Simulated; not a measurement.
Input and command of a calculation (plane waves; scalar-relativistic PAW potentials unless the input names others):

```yaml
crystal:
  lattice:
    - [0.0, 2.067385451, 2.067385451]
    - [2.067385451, 0.0, 2.067385451]
    - [2.067385451, 2.067385451, 0.0]
  atoms:
    - { symbol: Li, position: [0.0, 0.0, 0.0] }
basis:
  ecutwfc: 420
kpoints:
  mp_grid: { grid: [18, 18, 18] }
hamiltonian:
  xc: pbe
  dispersion: d3bj
scf:
  occupations: { method: gaussian, width: 0.1 }
  max_iter: 1
output:
  forces: true
  eigenvalues: true
  stress: true
```

```bash
dft run input.yaml --threads 1 --pin off --max-ram 2560MiB --backend cpu --events-out ev --progress --plain --runs-dir out
```

Abridged log:
```
Pseudopotentials: kind: paw
Pseudopotential: Li, paw, valence charge 3, recommended cutoff 420 eV (normal)
Functional definition: PBE
Crystal: 1 atom, lattice volume = 17.672 Å³
Basis set: ecut = 420 eV, 331 PW (Γ), exchange–correlation on 40×40×40 points (8 copies of the dense FFT grid, shifted against one another)
Bands: 6, of which v1, the nominal top of the filled ones, is band 2 counted from 1 (1 counted from 0)
Symmetry: 48 space group operations
Space group: Fm-3m (ITA 225), of the structure as read, at distance tolerance 2.6e-5 Å
k-points: 195 of 5832
Initial density: superposition of atomic densities (neutral atoms: chi_scale 0, normalization atom), corrected by the library's trained network
Initial wavefunctions: pseudopotential atomic-orbital guess
Functional: x = pbe(κ = 0.804, μ = 0.21951497), c = pbe(β = 0.06672455)
SCF iter   1: F=—  HF=-204.868581 eV  |F-HF|=—  |Δ(HF+E_count)|=         —  Δρ=2.49e-4  dr2=9.32e-6  ethr=1.77e-3  ⟨swp⟩=3.0  Hψ=15180  notcnv=0
```

Task: Find the fault.

Result: The fault is too few SCF iterations (scf.max_iter: not typed → 1, the first being the value of the sound run). Setting it back cures it. The log, from which this was withheld above, says: «Error: did not converge after 1 iterations: dr2 = 9.32e-6 (threshold 1.00e-7), under the density mixer `msr1`, which `scf.mixing.algorithm: auto` chose by the deck's other keys (type `scf.mixing.algorithm: msr1` to keep it); raise `scf.max_iter`, which need not help a stalled SCF, or adjust the mixing (`scf.mixing`) or, under a smearing, its width (`scf.occupations.width` …» The run stopped without converging. A reference run from the same start on usual settings converged with pressure 0.51 GPa, largest force 0.000 eV/Å, no gap on the mesh.

It took 0.66 s on 1 thread of Arm Neoverse V1 (shared host), peak memory 0.21 GiB.